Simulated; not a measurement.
**RbBePO4: a single-point run**

Aim: the field gradients at the nuclei of RbBePO4, from a sound single-point run.

Program: an electronic-structure code. Level of theory: DFT, PBE, plane-wave PAW, default files, scalar-relativistic. These are calculated values, not measurements.

**1. The system as given**

It takes space group Pna2_1 (No. 33, orthorhombic). Conventional cell: a = 8.650 Å, b = 8.739 Å, c = 5.062 Å, α = 90.00°, β = 90.00°, γ = 90.00°. Rb (site symmetry 1) is surrounded by 15 O at 2.89 to 3.86 Å and 4 Be at 3.42 to 3.83 Å and 5 P at 3.51 to 3.85 Å. Be (site symmetry 1) is surrounded by 4 O at 1.63 to 1.65 Å. P (site symmetry 1) is surrounded by 4 O at 1.53 to 1.56 Å. Around O (site symmetry 1) lie 1 P at 1.56 Å and 1 Be at 1.64 Å. O (site symmetry 1) has 1 P at 1.53 Å and 1 Be at 1.63 Å as nearest neighbours. O (site symmetry 1) has 1 P at 1.55 Å and 1 Be at 1.65 Å as nearest neighbours. O (site symmetry 1) is surrounded by 1 P at 1.54 Å and 1 Be at 1.63 Å.

As a file:

```xyz
28
Lattice="8.6500 0.0000 0.0000 0.0000 8.7391 0.0000 0.0000 0.0000 5.0625" Properties=species:S:1:pos:R:3 pbc="T T T"
Rb    8.6456    2.5529    2.5578
Rb    0.0044    6.1862    0.0265
Rb    4.3206    1.8166    2.5578
Rb    4.3293    6.9225    0.0265
Be    2.7881    3.5578    0.0042
Be    5.8619    5.1813    2.5354
Be    7.1130    0.8118    0.0042
Be    1.5369    7.9273    2.5354
P     1.6117    0.7013    5.0617
P     7.0383    8.0377    2.5305
P     5.9367    3.6682    5.0617
P     2.7133    5.0709    2.5305
O     2.2570    4.0098    1.4879
O     6.3930    4.7293    4.0191
O     6.5820    0.3597    1.4879
O     2.0680    8.3793    4.0191
O     0.0875    0.8541    5.0426
O     8.5625    7.8850    2.5114
O     4.4124    3.5155    5.0426
O     4.2375    5.2236    2.5114
O     2.1013    0.2469    1.4016
O     6.5487    8.4922    3.9328
O     6.4263    4.1226    1.4016
O     2.2237    4.6164    3.9328
O     2.0681    6.4257    2.1705
O     6.5818    2.3134    4.7017
O     6.3931    6.6829    2.1705
O     2.2568    2.0561    4.7017
```

**2. Input and run**

input.yaml

```yaml
crystal:
  lattice:
    - [8.649972, 0.0, 0.0]
    - [0.0, 8.739072, 0.0]
    - [0.0, 0.0, 5.06247]
  atoms:
    - { symbol: Rb, position: [0.999496, 0.292127, 0.505241] }
    - { symbol: Rb, position: [0.000504, 0.707873, 0.005241] }
    - { symbol: Rb, position: [0.499496, 0.207873, 0.505241] }
    - { symbol: Rb, position: [0.500504, 0.792127, 0.005241] }
    - { symbol: Be, position: [0.322319, 0.407109, 0.000831] }
    - { symbol: Be, position: [0.677681, 0.592891, 0.500831] }
    - { symbol: Be, position: [0.822319, 0.092891, 0.000831] }
    - { symbol: Be, position: [0.177681, 0.907109, 0.500831] }
    - { symbol: P, position: [0.186323, 0.080252, 0.999847] }
    - { symbol: P, position: [0.813677, 0.919748, 0.499847] }
    - { symbol: P, position: [0.686323, 0.419748, 0.999847] }
    - { symbol: P, position: [0.313677, 0.580252, 0.499847] }
    - { symbol: O, position: [0.260922, 0.458836, 0.293904] }
    - { symbol: O, position: [0.739078, 0.541164, 0.793904] }
    - { symbol: O, position: [0.760922, 0.041164, 0.293904] }
    - { symbol: O, position: [0.239078, 0.958836, 0.793904] }
    - { symbol: O, position: [0.01011, 0.09773, 0.996077] }
    - { symbol: O, position: [0.98989, 0.90227, 0.496077] }
    - { symbol: O, position: [0.51011, 0.40227, 0.996077] }
    - { symbol: O, position: [0.48989, 0.59773, 0.496077] }
    - { symbol: O, position: [0.242925, 0.028251, 0.276856] }
    - { symbol: O, position: [0.757075, 0.971749, 0.776856] }
    - { symbol: O, position: [0.742925, 0.471749, 0.276856] }
    - { symbol: O, position: [0.257075, 0.528251, 0.776856] }
    - { symbol: O, position: [0.239093, 0.735281, 0.428744] }
    - { symbol: O, position: [0.760907, 0.264719, 0.928744] }
    - { symbol: O, position: [0.739093, 0.764719, 0.428744] }
    - { symbol: O, position: [0.260907, 0.235281, 0.928744] }
kpoints:
  mp_grid: { grid: [3, 3, 5] }
scf:
  occupations: { method: fixed }
  max_iter: 80
hamiltonian:
  xc: pbe
  pseudopotentials: { kind: paw }
output:
  forces: true
  stress: true
  populations: true
  efg:
    quadrupole_moments_barn: { Rb: 0.1335, Be: 0.05288, O: -0.02558 }
    contact_densities: true
```

Launch:

```
$ dft run input.yaml --threads 1 --pin off --max-ram 2560MiB --backend cpu --events-out ev --progress --plain --runs-dir out
```

Output (excerpt; [...] marks lines left out):

```text
Warning: RAYON_NUM_THREADS=1 ignored (pool sized by the plan → 1); use --threads N
Rb: output.efg is read without spin–orbit coupling, which moves field gradients at and beside such atoms by some per cent and up to a factor of two; PAW files take it under magnetization.noncollinear and magnetization.spin_orbit
[...]
Pseudopotentials: kind: paw
Pseudopotential: Rb, paw, valence charge 9, recommended cutoff 420 eV (normal), Rb.paw
Pseudopotential: Be, paw, valence charge 2, recommended cutoff 420 eV (normal), Be.paw
Pseudopotential: P, paw, valence charge 5, recommended cutoff 420 eV (normal), P.paw
Pseudopotential: O, paw, valence charge 6, recommended cutoff 420 eV (normal), O.paw
Functional definition: PBE
[...]
Crystal: 28 atoms, lattice volume = 382.686 Å³
Basis set: ecut = 420 eV, 7525 PW (Γ), exchange–correlation on 120×120×72 points (8 copies of the dense FFT grid, shifted against one another)
Bands: 108, of which v1, the nominal top of the filled ones, is band 80 counted from 1 (79 counted from 0)
Symmetry: 4 space group operations
Space group: Pna21 (ITA 33), of the structure as read, at distance tolerance 7.3e-5 Å
k-points: 12 of 45 (time reversal used)
[...]
SCF iter   1: F=—  HF=-25571.733223 eV  |F-HF|=—  |Δ(HF+E_count)|=         —  Δρ=1.20e-3  dr2=3.17e-3  ethr=1.77e-3  ⟨swp⟩=5.7  Hψ=5186  notcnv=0  defer=308
[...]
            electrostatic potential = -620.659182 V   contact ρ = 2154.410692 e/Å³
[...]
            electrostatic potential = -620.659182 V   contact ρ = 2154.410692 e/Å³
[...]
            electrostatic potential = -620.590073 V   contact ρ = 2155.242553 e/Å³
[...]
            electrostatic potential = -620.590073 V   contact ρ = 2155.242553 e/Å³
[...]
            electrostatic potential = -620.590073 V   contact ρ = 2155.242553 e/Å³
[...]
            electrostatic potential = -620.590073 V   contact ρ = 2155.242553 e/Å³
[...]
            electrostatic potential = -620.630490 V   contact ρ = 2154.675360 e/Å³
[...]
            electrostatic potential = -620.630490 V   contact ρ = 2154.675360 e/Å³
[...]
            electrostatic potential = -620.630490 V   contact ρ = 2154.675360 e/Å³
[...]
            electrostatic potential = -620.630490 V   contact ρ = 2154.675360 e/Å³
--- Band table (eV; the first three rows and the last of 12) ---
[...]
--- Löwdin populations: 28 sites ---
  site symbol       q [e]
     0     Rb      8.1534
     1     Rb      8.1534
     2     Rb      8.1534
     3     Rb      8.1534
     4     Be      0.4134
     5     Be      0.4134
     6     Be      0.4134
     7     Be      0.4134
     8      P      2.8640
     9      P      2.8640
    10      P      2.8640
    11      P      2.8640
    12      O      6.9892
    13      O      6.9892
    14      O      6.9892
    15      O      6.9892
    16      O      6.9907
    17      O      6.9907
    18      O      6.9907
    19      O      6.9907
    20      O      6.9831
    21      O      6.9831
    22      O      6.9831
    23      O      6.9831
    24      O      6.9916
    25      O      6.9916
    26      O      6.9916
    27      O      6.9916
  spilling = 0.015362 (of n_electrons = 160.000000)
```

Run time: 53 s. Hardware: 1 thread of an x86-64 CPU, shared host; peak memory 0.83 GiB.

**3. Can this be trusted?**

The run converged and reported no error, with warnings (gradients without spin orbit). That alone doesn't make the input a sound one.

Fixed occupations are right only where a gap separates filled from empty bands at every k-point. This system has one (5.28 eV on the mesh), so they are sound here.

The occupations need no remedy; a run with other occupations serves as a check.

**4. A check with that setting changed**

Besides the cure, the input differs in scf.max_iter.

Changes to input.yaml since step 2:

```diff
@@ -37,4 +37,3 @@
 scf:
-  occupations: { method: fixed }
-  max_iter: 80
+  occupations: { method: fermi_dirac, width: 0.02 }
 hamiltonian:
```

Launch:

```
$ dft run input.yaml --threads 1 --pin off --max-ram 2560MiB --backend cpu --events-out ev --progress --plain --runs-dir out
```

The main lines of its log:

```text
[...]
Basis set: ecut = 420 eV, 7525 PW (Γ), exchange–correlation on 120×120×72 points (8 copies of the dense FFT grid, shifted against one another)
[...]
k-points: 12 of 45 (time reversal used)
[...]
SCF iter   1: F=—  HF=-25571.733026 eV  |F-HF|=—  |Δ(HF+E_count)|=         —  Δρ=1.19e-3  dr2=3.16e-3  ethr=1.77e-3  ⟨swp⟩=8.0  Hψ=7104  notcnv=0  defer=132
preconditioner: auto → Resta (q_TF=auto, 2.359 Å⁻¹)  ε∞=3.0  [insulator: Δε(μ)=5.283 eV  Ē_g=16.966 eV  σ=0.020 eV  W_gap=1.00  n_scr=78 (ndim 8)  ℏωp=24.0 eV  f_vac=0.083  D(μ)=0.00/eV (n_scr^D=0)  ε∞_Penn≈3.0]
SCF iter   2: F=—  HF=-25571.735840 eV  |F-HF|=—  |Δ(HF+E_count)|=   2.81e-3  Δρ=6.57e-4  dr2=8.44e-4  ethr=1.97e-6  ⟨swp⟩=3.4  Hψ=3011  notcnv=0  defer=262
[...]
SCF iter   6: F=—  HF=-25571.737254 eV  |F-HF|=—  |Δ(HF+E_count)|=   8.88e-7  Δρ=1.14e-5  dr2=4.01e-7  ethr=2.26e-9  ⟨swp⟩=2.6  Hψ=1906  notcnv=0  defer=262
SCF iter   7: F=-25571.737254 eV  HF=-25571.737254 eV  |F-HF|=1.70e-8  |Δ(HF+E_count)|=   2.22e-7  Δρ=5.46e-6  dr2=7.71e-8  ethr=6.25e-11  ⟨swp⟩=17.4  Hψ=8903  notcnv=0
[...]
SCF converged after 7 iterations
Free energy (F): -25571.737254 eV
[...]
E sigma→0 (E₀):  -25571.737254 eV
Fermi energy:    6.562852 eV
[...]
  P = ⅓ Tr σ = 0.7705 GPa (7.705 kbar)
[...]
```

Run time: 56 s. Hardware: 1 thread of an x86-64 CPU, shared host; peak memory 0.84 GiB.

The printed gradients, by site:

```tsv
site	atoms	first shell	V_zz (10²¹ V/m²)	η	C_Q (MHz)
Rb	1, 2, 3, 4	15 O at 2.89–3.86 Å; also 6 Be at 3.42–3.92 Å, 6 P at 3.51–3.89 Å, 1 O at 4.41 Å	3.21	0.67	10.4 (⁸⁷Rb)
Be	5, 6, 7, 8	4 O at 1.63–1.65 Å; also 1 O at 3.34 Å	0.10	0.63	0.131 (⁹Be)
P	9, 10, 11, 12	4 O at 1.53–1.56 Å	0.47	0.37	–
O13	13, 14, 15, 16	1 P at 1.56 Å, 1 Be at 1.64 Å, angle 134°; also 2 Rb at 2.89–3.20 Å	9.74	0.15	-6.03 (¹⁷O)
O17	17, 18, 19, 20	1 P at 1.53 Å, 1 Be at 1.63 Å, angle 173°; also 2 Rb at 3.01–3.09 Å, 1 Be at 3.34 Å	10.44	0.02	-6.46 (¹⁷O)
O21	21, 22, 23, 24	1 P at 1.55 Å, 1 Be at 1.65 Å, angle 134°; also 3 Rb at 2.95–3.33 Å	9.67	0.16	-5.98 (¹⁷O)
O25	25, 26, 27, 28	1 P at 1.54 Å, 1 Be at 1.63 Å, angle 153°; also 2 Rb at 2.99–3.16 Å	10.29	0.10	-6.36 (¹⁷O)
```

C_Q = eQV_zz/h, which is 24.18 MHz for Q = 1 b and V_zz = 10²¹ V/m²; η = (V_xx − V_yy)/V_zz. Q values from Pyykkö, Mol. Phys. 116, 1328 (2018). A dash under C_Q marks elements without a common quadrupolar isotope.

```tsv
run	ending	energy change	pressure (GPa)	gap (eV)	force (eV/Å)	cycles	time
first try	converged	0.0 meV/atom (σ→0)	0.8	5.28	0.20	7	53 s
second try	converged	0	0.8	5.28	0.20	7	56 s
```

**5. Summary of results**

```
                           quantity                                     value
                          first try                   converged, 7 SCF cycles
                 setting under test  occupations.method fixed, width left out
                         second try                   converged, 7 SCF cycles
energy (zero set by the potentials)                            -25571.7373 eV
                           pressure                                  0.77 GPa
                    gap on the mesh                                   5.28 eV
                      largest force                                0.198 eV/Å
               largest V_zz in size                  10.44 × 10²¹ V/m² at O17
```

Both runs end at the same energy: the doubtful setting did not spoil the result here. The largest force in the second run is 0.198 eV/Å, so the atoms are not at their relaxed places.

These are semilocal Kohn-Sham gaps, which aren't the measured quantity. Such gaps usually fall short of the measured ones.

Hardware for the timed runs behind this: one thread of Intel Xeon Platinum 8375C (Ice Lake). The machines were shared, and the program was a development build.
